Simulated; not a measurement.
ZrO₂: strain and displacement

```xyz
6
Lattice="3.5961 0.0000 0.0000 0.0000 3.5961 0.0000 0.0000 0.0000 5.1770" Properties=species:S:1:pos:R:3 pbc="T T T"
Zr    0.0000    0.0000    0.0000
Zr    1.7980    1.7980    2.5885
O     0.0000    1.7980    1.0509
O     0.0000    1.7980    3.6394
O     1.7980    0.0000    1.5376
O     1.7980    0.0000    4.1261
```

Atom numbers follow the list: Zr1, Zr2, O3, O4, O5, O6.

The cell comes from COD entry 2300612, which wasn't checked; take it as a given geometry.

These are results of an electronic-structure code, DFT, PBE, all-electron PAW with datasets made for the crystal, scalar-relativistic, not measurements.

The runs use a Γ-centred 6×6×4 k mesh, Fermi–Dirac smearing of 0.01 eV, cutoff 400 eV (chosen by the program for this cell), no spin polarisation.

The unchanged cell is at 5.25 GPa.

Semilocal functionals give too small gaps.

x, y and z are the Cartesian axes of the cell as listed; fractional coordinates follow a strain, and an engineering shear is twice the off-diagonal strain component.

Vzz stands for the principal value of largest size of the field-gradient tensor, whatever its axis.

Spin–orbit coupling is left out, which moves gradients at and beside heavy atoms by some per cent and at worst by a factor of two.

Problem. One change gave: energy change +1 meV/atom; stress change (xx, yy, zz, yz, xz, xy) 0.06, 0.06, 0.06, 0.91, 0.91, 1.73 GPa, compression positive; change of the force on Zr1 (0.098, -0.098, 0.000) eV/Å; Vzz in 10²¹ V/m²: Zr1 4.82 → 4.99 (η = 0.16), O3 0.90 → 0.92 (η = 0.29); gap on the k mesh 4.03 → 4.02 eV. Which change was it?
A. equal xy, yz and zx engineering shear strains of -1 %
B. equal xy, yz and zx engineering shear strains of +2 %
C. equal xy, yz and zx engineering shear strains of +1 %
D. equal xy, yz and zx engineering shear strains of -3 %
E. equal xy, yz and zx engineering shear strains of -2 %
F. equal xy, yz and zx engineering shear strains of +3 %

Solution. A. For equal xy, yz and zx engineering shear strains of -2 %: energy change +5 meV/atom; stress change (xx, yy, zz, yz, xz, xy) 0.23, 0.23, 0.24, 1.83, 1.83, 3.48 GPa, compression positive; change of the force on Zr1 (0.196, -0.196, 0.000) eV/Å; Vzz in 10²¹ V/m²: Zr1 4.82 → 5.47 (η = 0.25), O3 0.90 → 0.98 (η = 0.50); gap on the k mesh 4.03 → 4.00 eV. For equal xy, yz and zx engineering shear strains of +1 %: energy change +1 meV/atom; stress change (xx, yy, zz, yz, xz, xy) 0.06, 0.06, 0.06, -0.89, -0.89, -1.70 GPa, compression positive; change of the force on Zr1 (-0.098, 0.098, 0.000) eV/Å; Vzz in 10²¹ V/m²: Zr1 4.82 → 4.97 (η = 0.21), O3 0.90 → 0.92 (η = 0.28); gap on the k mesh 4.03 → 4.02 eV. For equal xy, yz and zx engineering shear strains of +3 %: energy change +11 meV/atom; stress change (xx, yy, zz, yz, xz, xy) 0.54, 0.54, 0.52, -2.63, -2.63, -5.05 GPa, compression positive; change of the force on Zr1 (-0.291, 0.291, 0.000) eV/Å; Vzz in 10²¹ V/m²: Zr1 4.82 → 5.95 (η = 0.61), O3 0.90 → 1.10 (η = 0.56); gap on the k mesh 4.03 → 3.98 eV. For equal xy, yz and zx engineering shear strains of -3 %: energy change +12 meV/atom; stress change (xx, yy, zz, yz, xz, xy) 0.53, 0.53, 0.56, 2.79, 2.79, 5.25 GPa, compression positive; change of the force on Zr1 (0.295, -0.295, 0.000) eV/Å; Vzz in 10²¹ V/m²: Zr1 4.82 → 6.23 (η = 0.27), O3 0.90 → 1.08 (η = 0.68); gap on the k mesh 4.03 → 3.96 eV. For equal xy, yz and zx engineering shear strains of +2 %: energy change +5 meV/atom; stress change (xx, yy, zz, yz, xz, xy) 0.24, 0.24, 0.23, -1.76, -1.76, -3.39 GPa, compression positive; change of the force on Zr1 (-0.195, 0.195, 0.000) eV/Å; Vzz in 10²¹ V/m²: Zr1 4.82 → 5.37 (η = 0.42), O3 0.90 → 0.99 (η = 0.45); gap on the k mesh 4.03 → 4.00 eV.

Run times: 7 timed runs behind this (inputs of 6 atoms) needed 7.5 to 11 s of wall time each (median 9.7 s), on 2 threads of Intel Xeon 6975P-C (Granite Rapids) or Intel Xeon Platinum 8488C (Sapphire Rapids). Launch command: `dft run input.yaml --threads 2 --pin off --max-ram 6144MiB --backend cpu --events-out ev --progress --plain --runs-dir out`. The hosts were shared with other jobs. The program was a development build.
